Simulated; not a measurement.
# HgTe (Fm-3m): reference runs

How does HgTe come out in PBE? The cell is run as given and disturbed, then over a range of volumes.

All numbers are computed with an electronic-structure code; they aren't measurements. Logs are shortened: lines on timing, memory, paths and dates and some standing lists are left out, and cuts for length are marked.

### Step 1. The crystal as given

The structure is cubic, space group Fm-3m (No. 225). Conventional cell: a = 6.360 Å, b = 6.360 Å, c = 6.360 Å, α = 90.00°, β = 90.00°, γ = 90.00°. Hg (site symmetry m-3m) has 6 Te at 3.18 Å as nearest neighbours. Te (site symmetry m-3m) is surrounded by 6 Hg at 3.18 Å.

Measurements of this composition are mostly on another form, of space group No. 216.

### Step 2. Single point, PBE

The input, input.yaml:

```yaml
crystal:
  lattice:
    - [0.0, 3.18, 3.18]
    - [3.18, 0.0, 3.18]
    - [3.18, 3.18, 0.0]
  atoms:
    - { symbol: Hg, position: [0.0, 0.0, 0.0] }
    - { symbol: Te, position: [0.5, 0.5, 0.5] }
hamiltonian:
  xc: pbe
  pseudopotentials: { kind: paw }
kpoints:
  mp_grid: { grid: [7, 7, 7] }
scf:
  occupations: { method: fermi_dirac, width: 0.05 }
output:
  forces: true
  stress: true
  eigenvalues: true
```

Potentials or basis: built-in PAW.

Launch:

```console
$ dft run input.yaml --threads 1 --pin off --max-ram 2560MiB --backend cpu --events-out ev --progress --plain --runs-dir out
```

The program printed:

```text
Warning: RAYON_NUM_THREADS=1 ignored (pool sized by the plan → 1); use --threads N
Engine: dft, aarch64-unknown-linux-gnu
Pseudopotentials: kind: paw
Pseudopotential: Hg, paw, valence charge 20, recommended cutoff 420 eV (normal), Hg.paw
Pseudopotential: Te, paw, valence charge 16, recommended cutoff 420 eV (normal), Te.paw
Functional definition: PBE
  parameter kappa = 0.804
  parameter beta = 0.06672455060314922
  exchange = pbe_x(kappa = kappa, mu = beta*pi^2/3)
  correlation = pbe_c(beta = beta)
Crystal: 2 atoms, lattice volume = 64.315 Å³
Basis set: ecut = 420 eV, 1243 PW (Γ), exchange–correlation on 64×64×64 points (8 copies of the dense FFT grid, shifted against one another)
Bands: 22, of which v1, the nominal top of the filled ones, is band 18 counted from 1 (17 counted from 0)
Symmetry: 48 space group operations
Space group: Fm-3m (ITA 225), of the structure as read, at distance tolerance 4.0e-5 Å
k-points: 20 of 343
Non-local potential: Hg, projectors of the file, l = 0: 3, l = 1: 2, l = 2: 2, l = 3: 1
Non-local potential: Te, projectors of the file, l = 0: 2, l = 1: 2, l = 2: 2, l = 3: 2
PAW form: soft (Blöchl's): semilocal exchange-correlation on the pseudo side does not see the compensation charge
PAW one-centre angular grid: Hg, 590 points (default); XC on 64 Gauss nodes
PAW one-centre angular grid: Te, 590 points (default); XC on 64 Gauss nodes
Initial density: superposition of atomic densities (neutral atoms: chi_scale 0, normalization atom), corrected by the library's trained network
Initial wavefunctions: pseudopotential atomic-orbital guess
Functional: x = pbe(κ = 0.804, μ = 0.2195149727645171), c = pbe(β = 0.06672455060314922)
SCF iter   1: F=—  HF=-20793.379584 eV  |F-HF|=—  |Δ(HF+E_count)|=         —  Δρ=7.91e-4  dr2=5.60e-4  ethr=1.77e-3  ⟨swp⟩=6.2  Hψ=2064  notcnv=0
preconditioner: auto → Kerker (q_TF=auto, 2.477 Å⁻¹)  [metal: Δε(μ)=0.114 eV  Ē_g=9.902 eV  σ=0.050 eV  W_gap=0.47  n_scr=14 (ndim 8)  ℏωp=19.6 eV  f_vac=0.047  D(μ)=0.93/eV (n_scr^D=0)]
SCF iter   2: F=—  HF=-20793.379770 eV  |F-HF|=—  |Δ(HF+E_count)|=   1.86e-4  Δρ=4.72e-4  dr2=2.58e-4  ethr=1.55e-6  ⟨swp⟩=3.8  Hψ=1113  notcnv=0
SCF iter   3: F=—  HF=-20793.379828 eV  |F-HF|=—  |Δ(HF+E_count)|=   5.74e-5  Δρ=1.34e-4  dr2=2.36e-5  ethr=7.16e-7  ⟨swp⟩=2.0  Hψ=621  notcnv=0
SCF iter   4: F=—  HF=-20793.379840 eV  |F-HF|=—  |Δ(HF+E_count)|=   1.22e-5  Δρ=6.23e-5  dr2=3.72e-6  ethr=6.56e-8  ⟨swp⟩=2.0  Hψ=621  notcnv=0
SCF iter   5: F=—  HF=-20793.379845 eV  |F-HF|=—  |Δ(HF+E_count)|=   5.00e-6  Δρ=1.99e-5  dr2=4.26e-7  ethr=1.03e-8  ⟨swp⟩=2.0  Hψ=625  notcnv=0
SCF iter   6: F=-20793.379845 eV  HF=-20793.379845 eV  |F-HF|=4.51e-8  |Δ(HF+E_count)|=   3.91e-7  Δρ=7.21e-6  dr2=2.57e-8  ethr=2.78e-10  ⟨swp⟩=6.5  Hψ=1978  notcnv=0
SCF 1 converged in 6 iterations: F = -20793.379845 eV  dr2 = 2.57e-8
SCF converged after 6 iterations
Free energy (F): -20793.379845 eV
Harris-Foulkes:  -20793.379845 eV  (|F-HF|=4.51e-8)
Internal energy: -20793.371432 eV  (E = F + TS)
E sigma→0 (E₀):  -20793.375639 eV
Entropy (-TS):   -0.008413 eV (-4.206 meV/atom)
Fermi energy:    9.039696 eV
--- Per-component energies (eV) ---
  E_band       = -741.774553
  E_kinetic    = 780.995101
  E_local      = -4285.764357  (includes V_loc(G=0)·N_el)
  E_nonlocal   = -237.490848
  E_hartree    = 2092.923958
  E_xc         = -342.933917
  E_vxc        = -364.003288  (∫ρ·V_xc dr)
  E_paw        = -14606.754172  (= ΣΔE_a)
  E_vpaw       = -821.357063  (= ΣTr[D̂ρ^β])
  E_aug_tail   = 0.000743  (compensation charges beyond the density's cutoff)
  E_ewald      = -4194.347942
  E_smearing   = -0.008413  (= −TS)
  E_closure    = 0.000000  (closes the sum)
  Σ components = -20793.379845   (vs F -20793.379845, Δ=0.00e0)
--- Forces (eV/Å), atoms counted from 1 ---
  atom   1  Hg    -0.00000000     0.00000000    -0.00000000
  atom   2  Te     0.00000000    -0.00000000     0.00000000
  max |Σ_I F_I| component: 2.73e-29 eV/Å
--- Stress (GPa, compression-positive) ---
       -3.722881       0.000000       0.000000
        0.000000      -3.722881      -0.000000
        0.000000       0.000000      -3.722881
  P = ⅓ Tr σ = -3.7229 GPa (-37.229 kbar)
--- Band table (eV; the first three rows and the last of 20) ---
  k-point 0: bands = ["-105.3082", "-53.7582", "-53.7582", "-53.7582", "-27.4232", "-27.4232", "-27.4232", "-27.4219", "-27.4219", "-2.2375", "2.7387", "2.7387", "2.7875", "2.7875", "2.7875", "7.6424", "8.4680", "8.4680", "8.4680", "16.4770", "16.4770", "16.4770"]
  k-point 1: bands = ["-105.3082", "-53.7583", "-53.7582", "-53.7582", "-27.4231", "-27.4231", "-27.4231", "-27.4218", "-27.4218", "-2.1033", "2.6937", "2.6937", "2.7733", "2.8063", "2.8063", "6.3319", "8.5841", "8.5841", "9.7175", "14.8291", "15.3978", "15.3978"]
  k-point 2: bands = ["-105.3082", "-53.7583", "-53.7582", "-53.7582", "-27.4230", "-27.4229", "-27.4229", "-27.4217", "-27.4217", "-1.7581", "2.5903", "2.5903", "2.7086", "2.8562", "2.8562", "4.9431", "8.8680", "8.8680", "10.9104", "13.2979", "14.0832", "14.0832"]
  k-point 19: bands = ["-105.3082", "-53.7583", "-53.7583", "-53.7583", "-27.4229", "-27.4227", "-27.4222", "-27.4219", "-27.4215", "-1.3592", "2.6006", "2.7530", "2.8166", "2.9446", "3.1556", "4.9974", "6.2322", "7.0674", "10.2409", "13.7625", "15.4490", "16.0251"]
```

Wall time 1.8 s (1 thread of Arm Neoverse V1, shared host); peak memory 0.32 GiB.

Results:

| Property | Result |
| --- | --- |
| Free energy | -20793.3798 eV |
| Pressure | -3.7 GPa |
| Band gap on the k mesh | none (metal or under the smearing width) |

The run has no spin-orbit coupling, so splittings on Hg, Te are missing.

### Step 3. Single point, PBE (atoms moved at random, drawn with an rms of 0.05 Å)

Edit input.yaml of step 2 so:

```diff
@@ -6,4 +6,4 @@
   atoms:
-    - { symbol: Hg, position: [0.0, 0.0, 0.0] }
-    - { symbol: Te, position: [0.5, 0.5, 0.5] }
+    - { symbol: Hg, position: [-0.016479, 0.015817, 0.013217] }
+    - { symbol: Te, position: [0.503239, 0.509031, 0.488978] }
 hamiltonian:
```

Potentials or basis: built-in PAW.

Launch:

```console
$ dft run input.yaml --threads 1 --pin off --max-ram 2560MiB --backend cpu --events-out ev --progress --plain --runs-dir out
```

Run time: 21 s. Hardware: 1 thread of Arm Neoverse V1, shared host; peak memory 0.5 GiB.

It converged, with:

- Free energy: -20793.3761 eV
- Pressure: -3.6 GPa
- Largest force: 0.072 eV/Å
- Band gap on the k mesh: none (metal or under the smearing width)

Forces in eV/Å, atoms in the order of the input:
```
Hg  -0.067 -0.008  0.025
Te   0.067  0.008 -0.025
```

Stress tensor (GPa, compression positive):
```
-3.43  0.00  0.01
 0.00 -3.70  0.00
 0.01  0.00 -3.66
```

Levels at points of the mesh, in eV from the Fermi level:
```tsv
k point	band 15	band 16	band 17	band 18	band 19	band 20	band 21	band 22
(0.00, 0.00, 0.00)	-6.25	-1.40	-0.56	-0.55	-0.54	7.22	7.25	7.44
```

### Step 4. Single point, PBE, 30.23 Å³/atom (volume scaled by 0.94)

The input, input.yaml:

```yaml
crystal:
  lattice:
    - [0.0, 3.1150838257, 3.1150838257]
    - [3.1150838257, 0.0, 3.1150838257]
    - [3.1150838257, 3.1150838257, 0.0]
  atoms:
    - { symbol: Hg, position: [0.0, 0.0, 0.0] }
    - { symbol: Te, position: [0.5, 0.5, 0.5] }
hamiltonian:
  xc: pbe
  pseudopotentials: { kind: paw }
kpoints:
  mp_grid: { grid: [7, 7, 7] }
scf:
  occupations: { method: fermi_dirac, width: 0.05 }
output:
  forces: true
  stress: true
  eigenvalues: true
```

Launch:

```console
$ dft run input.yaml --threads 1 --pin off --max-ram 2560MiB --backend cpu --events-out ev --progress --plain --runs-dir out
```

Wall time 1.7 s (1 thread of Arm Neoverse V1, shared host); peak memory 0.31 GiB.

The run converged. Its results:

| Item | Value |
| --- | --- |
| Free energy | -20793.4487 eV |
| Pressure | -1.9 GPa |
| Band gap on the k mesh | none (metal or under the smearing width) |

### Step 5. Single point, PBE, 30.87 Å³/atom (volume scaled by 0.96)

Edit input.yaml of step 4 so:

```diff
@@ -2,5 +2,5 @@
   lattice:
-    - [0.0, 3.1150838257, 3.1150838257]
-    - [3.1150838257, 0.0, 3.1150838257]
-    - [3.1150838257, 3.1150838257, 0.0]
+    - [0.0, 3.1370217585, 3.1370217585]
+    - [3.1370217585, 0.0, 3.1370217585]
+    - [3.1370217585, 3.1370217585, 0.0]
   atoms:
```

Launch:

```console
$ dft run input.yaml --threads 1 --pin off --max-ram 2560MiB --backend cpu --events-out ev --progress --plain --runs-dir out
```

It took 1.7 s on 1 thread of Arm Neoverse V1, shared host; peak memory 0.31 GiB.

Results (log left out):

```yaml
Free_energy: -20793.4308 eV
Pressure: -2.6 GPa
Band_gap_on_the_k_mesh: none (metal or under the smearing width)
```

### Step 6. Single point, PBE, 31.51 Å³/atom (volume scaled by 0.98)

Edit input.yaml of step 5 so:

```diff
@@ -2,5 +2,5 @@
   lattice:
-    - [0.0, 3.1370217585, 3.1370217585]
-    - [3.1370217585, 0.0, 3.1370217585]
-    - [3.1370217585, 3.1370217585, 0.0]
+    - [0.0, 3.158657075, 3.158657075]
+    - [3.158657075, 0.0, 3.158657075]
+    - [3.158657075, 3.158657075, 0.0]
   atoms:
```

Potentials or basis: built-in PAW.

Launch:

```console
$ dft run input.yaml --threads 1 --pin off --max-ram 2560MiB --backend cpu --events-out ev --progress --plain --runs-dir out
```

Run time: 1.7 s. Hardware: 1 thread of Arm Neoverse V1, shared host; peak memory 0.31 GiB.

It converged, with:

```
Free energy            : -20793.4077 eV
Pressure               : -3.2 GPa
Band gap on the k mesh : none (metal or under the smearing width)
```

### Step 7. Single point, PBE, 32.16 Å³/atom

Edit input.yaml of step 6 so:

```diff
@@ -2,5 +2,5 @@
   lattice:
-    - [0.0, 3.158657075, 3.158657075]
-    - [3.158657075, 0.0, 3.158657075]
-    - [3.158657075, 3.158657075, 0.0]
+    - [0.0, 3.18, 3.18]
+    - [3.18, 0.0, 3.18]
+    - [3.18, 3.18, 0.0]
   atoms:
```

Launch:

```console
$ dft run input.yaml --threads 1 --pin off --max-ram 2560MiB --backend cpu --events-out ev --progress --plain --runs-dir out
```

It took 1.8 s on 1 thread of Arm Neoverse V1, shared host; peak memory 0.32 GiB.

Results (log left out):

```yaml
Free_energy: -20793.3798 eV
Pressure: -3.7 GPa
Band_gap_on_the_k_mesh: none (metal or under the smearing width)
```

### Step 8. Single point, PBE, 32.80 Å³/atom (volume scaled by 1.02)

Edit input.yaml of step 7 so:

```diff
@@ -2,5 +2,5 @@
   lattice:
-    - [0.0, 3.18, 3.18]
-    - [3.18, 0.0, 3.18]
-    - [3.18, 3.18, 0.0]
+    - [0.0, 3.2010602164, 3.2010602164]
+    - [3.2010602164, 0.0, 3.2010602164]
+    - [3.2010602164, 3.2010602164, 0.0]
   atoms:
@@ -19 +19,5 @@
   eigenvalues: true
+  write_density: true
+  write_potential: true
+  elf: true
+  volumetric_format: npy
```

Launch:

```console
$ dft run input.yaml --threads 1 --pin off --max-ram 2560MiB --backend cpu --events-out ev --progress --plain --runs-dir out
```

It took 2.4 s on 1 thread of Arm Neoverse V1, shared host; peak memory 0.32 GiB.

The run converged. Its results:

```
Free energy            : -20793.3481 eV
Pressure               : -4.2 GPa
Band gap on the k mesh : none (metal or under the smearing width)
```

### Step 9. Single point, PBE, 33.44 Å³/atom (volume scaled by 1.04)

The input, input.yaml:

```yaml
crystal:
  lattice:
    - [0.0, 3.2218469041, 3.2218469041]
    - [3.2218469041, 0.0, 3.2218469041]
    - [3.2218469041, 3.2218469041, 0.0]
  atoms:
    - { symbol: Hg, position: [0.0, 0.0, 0.0] }
    - { symbol: Te, position: [0.5, 0.5, 0.5] }
hamiltonian:
  xc: pbe
  pseudopotentials: { kind: paw }
kpoints:
  mp_grid: { grid: [7, 7, 7] }
scf:
  occupations: { method: fermi_dirac, width: 0.05 }
output:
  forces: true
  stress: true
  eigenvalues: true
```

Potentials or basis: built-in PAW.

Launch:

```console
$ dft run input.yaml --threads 1 --pin off --max-ram 2560MiB --backend cpu --events-out ev --progress --plain --runs-dir out
```

Run time: 1.8 s. Hardware: 1 thread of Arm Neoverse V1, shared host; peak memory 0.32 GiB.

It converged, with:

- Free energy: -20793.3130 eV
- Pressure: -4.6 GPa
- Band gap on the k mesh: none (metal or under the smearing width)

### Step 10. Single point, PBE, 34.09 Å³/atom (volume scaled by 1.06)

Edit input.yaml of step 9 so:

```diff
@@ -2,5 +2,5 @@
   lattice:
-    - [0.0, 3.2218469041, 3.2218469041]
-    - [3.2218469041, 0.0, 3.2218469041]
-    - [3.2218469041, 3.2218469041, 0.0]
+    - [0.0, 3.2423687753, 3.2423687753]
+    - [3.2423687753, 0.0, 3.2423687753]
+    - [3.2423687753, 3.2423687753, 0.0]
   atoms:
```

Launch:

```console
$ dft run input.yaml --threads 1 --pin off --max-ram 2560MiB --backend cpu --events-out ev --progress --plain --runs-dir out
```

It took 2 s on 1 thread of Arm Neoverse V1, shared host; peak memory 0.32 GiB.

Results (log left out):

- Free energy: -20793.2750 eV
- Pressure: -4.9 GPa
- Band gap on the k mesh: none (metal or under the smearing width)

### Step 11. Equation of state, PBE

No new run: the results of the series are fitted here.

Results:

* Equilibrium volume: 28.91 Å³/atom (rough: see the caveat)
* Bulk modulus: 47 GPa (rough)

Energy against volume, from the lowest point:
```
volume (Å³/atom)  energy (meV/atom)
          30.228               0.00
          30.871               8.93
          31.514              20.51
          32.157              34.43
          32.801              50.31
          33.444              67.87
          34.087              86.86
```

Caveat: the minimum lies near or beyond the end of the volumes run. Spin-orbit coupling is left out, which matters for the levels of Hg, Te.

### Step 12. The runs side by side

| task | cell | gap on the mesh (eV) | pressure (GPa) |
| --- | --- | --- | --- |
| single point | as given | none | -3.7 |
| single point | atoms moved at random, drawn with an rms of 0.05 Å | none | -3.6 |
| equation of state | as given | - | - |

Alike in all rows: level PBE; potentials or basis built-in PAW; no spin polarisation; k mesh 7 × 7 × 7; cutoff (eV) 420; smearing fermi-dirac 0.05 eV.

Caveats: the minimum lies near or beyond the end of the volumes run (some runs).

Absolute energies hang on the potentials; compare differences alone.
